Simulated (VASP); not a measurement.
## CdTe: single point with PBE

CdTe:

```
CELL_PARAMETERS angstrom
4.76243 0.00000 0.00000
-2.38121 4.12438 0.00000
0.00000 0.00000 7.77315
ATOMIC_POSITIONS crystal
Cd 0.66667 0.33333 0.49922
Cd 0.33333 0.66667 0.99922
Te 0.66667 0.33333 0.87578
Te 0.33333 0.66667 0.37578
```

Measurements of this composition are mostly on another form, of space group No. 216.

The cell isn't the ideal one: Hg -> Cd, S -> Te on all its sites, cell and atoms relaxed.

```
Program                : VASP 6.6.1
Task                   : single point
Functional             : PBE
Potentials or basis    : VASP PAW PBE potentials, release 64 (Cd, Te)
Cutoff                 : 520 eV
k mesh                 : 6 × 6 × 4
Occupations            : gaussian, width 0.1 eV
Spin                   : no spin polarisation
Dipole correction      : no
Further INCAR settings : ALGO = Normal; EDIFF = 1e-06; NBANDS = 26
```

* Pressure: -1.5 GPa
* Largest force: 0.026 eV/Å
* Band gap on the k mesh: 0.47 eV, direct

Forces in eV/Å, atoms in the order of the input:
```
Cd   0.000  0.000  0.026
Cd   0.000  0.000  0.026
Te   0.000  0.000 -0.026
Te   0.000  0.000 -0.026
```

Levels at points of the mesh, in eV from the valence-band top:
```
           k point  band 15  band 16  band 17  band 18  band 19  band 20  band 21  band 22
(0.00, 0.00, 0.00)    -0.64    -0.03     0.00     0.00     0.47     1.51     4.59     4.59
(0.50, 0.00, 0.00)    -2.21    -1.52    -1.11    -0.64     2.48     2.50     4.18     5.23
(0.00, 0.00, 0.50)    -0.34    -0.34    -0.34    -0.34     1.82     1.82     5.00     5.00
(0.50, 0.00, 0.50)    -1.14    -1.14    -1.12    -1.12     2.24     2.24     3.90     3.90
```

It took 47 s on 1 thread of AMD EPYC 9R45 (Zen 5) (shared host), peak memory 0.26 GiB.

Caveat: spin-orbit coupling is left out, which moves the levels of the heavy elements.
